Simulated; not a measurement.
# ZrO2: field gradients at two levels of theory

Cell: a refined structure from the COD, ions relaxed with PBE at fixed cell.

Space group P2_1/c (No. 14); a = 5.1420, b = 5.2087, c = 5.3099 Å, β = 99.17°.

```csv
site,Wyckoff,site symmetry,x,y,z
Zr,4e,1,0.2768,0.0423,0.2098
O5,4e,1,0.0719,0.3389,0.3392
O9,4e,1,0.4479,0.7581,0.4795
```

One atom of each set is listed.

First run. Method: Kohn–Sham DFT, PBE, plane waves and PAW, scalar-relativistic, 420 eV cutoff, Γ-centred 6×6×6 k-points, Fermi–Dirac smearing 0.02 eV.

```csv
site,V_zz (10²¹ V/m²),η
Zr,5.63,0.13
O5,1.06,0.83
O9,1.11,0.81
```

Second run. The same atoms and settings, except that the functional is LDA.

Task: Given the first result, estimate the second.

Result: 

```tsv
site	V_zz	η	change of V_zz
Zr	5.67	0.15	+0.04
O5	0.86	0.69	-0.20
O9	1.16	0.69	+0.05
```

The largest change of V_zz is on O5, from 1.06 to 0.86. In per cent, |V_zz| changes by +1 on Zr, -18 to +5 on O (all sites that start above 0.5).

Without spin–orbit coupling (the program notes it for Zr) the gradients can shift by some per cent, and by up to a factor of two, as the program warns.
For the first run: At this cell the principal stresses reach 6 GPa in size with PBE, which can matter for small gradients.
For the second run: At this cell the LDA pressure is -7 GPa, so with LDA the cell would shrink if it were relaxed.

Of two timed runs behind this (inputs of 12 atoms), the shorter needed 12 s of wall time and the longer 30 s, on 4 threads of Arm Neoverse V2. Launch command: `dft run input.yaml --threads 4 --pin off --max-ram 8192MiB --backend cpu --events-out ev --progress --plain --runs-dir out`. The hosts were shared, so the times are rough. The program was a development build.
